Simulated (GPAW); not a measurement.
Wanted: an ASE script for a GPAW 26.7.0 run.

```
Task                : relaxation of cell and atoms
Functional          : revPBE
Potentials or basis : the program's PAW data sets (release 1.2.1) made for this functional
Cutoff              : 600 eV
Basis               : pw
k mesh              : 8 × 8 × 8
Occupations         : fermi-dirac, width 0.05 eV
Spin                : no spin polarisation
Maxiter             : 150
Optimizer           : BFGS
Fmax                : 0.02 eV/Å
Max steps           : 60
Convergence         : density=1e-05 forces=0.0001
```

The structure of Si lies in POSCAR:

```
Si
1.0
    0.0000000000      2.7218511865      2.7218511865
    2.7218511865      0.0000000000      2.7218511865
    2.7218511865      2.7218511865      0.0000000000
Si
2
Direct
    0.5000000000      0.5000000000      0.5000000000
    0.7500000000      0.7500000000      0.7500000000
```

These files were run (other wordings do the same):

run.py

```python
from ase.filters import FrechetCellFilter
from ase.io import read, write
from ase.optimize import BFGS
from gpaw import GPAW, PW

atoms = read('POSCAR')

calc = GPAW(mode=PW(600),
            xc='revPBE',
            kpts={'size': (8, 8, 8), 'gamma': True},
            occupations={'name': 'fermi-dirac', 'width': 0.05},
            nbands=11,
            convergence={'density': 1e-05, 'forces': 0.0001},
            maxiter=150,
            txt='gpaw.txt')
atoms.calc = calc
opt = BFGS(FrechetCellFilter(atoms), trajectory='relax.traj', logfile='-')
done = opt.run(fmax=0.02, steps=60)
calc.write('gs.gpw')
write('result.traj', atoms)
print('Converged:', done)
print('Cell:', atoms.cell.cellpar().round(4))
print('Volume:', round(atoms.get_volume(), 4))
print(atoms.get_scaled_positions().round(5))
```

Potentials or basis: the program's PAW data sets (release 1.2.1) made for this functional, pw.

Run with:

```bash
$ OMP_NUM_THREADS=1 python run.py
```

Results of the run:

```
Relaxed volume                         : 20.77 Å³/atom
Relaxed cell                           : a = 3.888 Å, b = 3.888 Å, c = 3.888 Å, α = 60.00°, β = 60.00°, γ = 60.00°
Space group after relaxing (to 0.05 Å) : Fd-3m (No. 227)
Energy gained by relaxing              : 5.3 meV/atom
Ionic steps                            : 3
Pressure after relaxing                : 0.1 GPa
Band gap on the k mesh                 : 0.72 eV, indirect (least direct gap 2.55 eV)
```

Caveat: the real-space grid changes only in steps as the cell moves.

Run time: 25 s on 1 thread of Arm Neoverse V1, with other jobs on the host, peak memory 0.16 GiB.
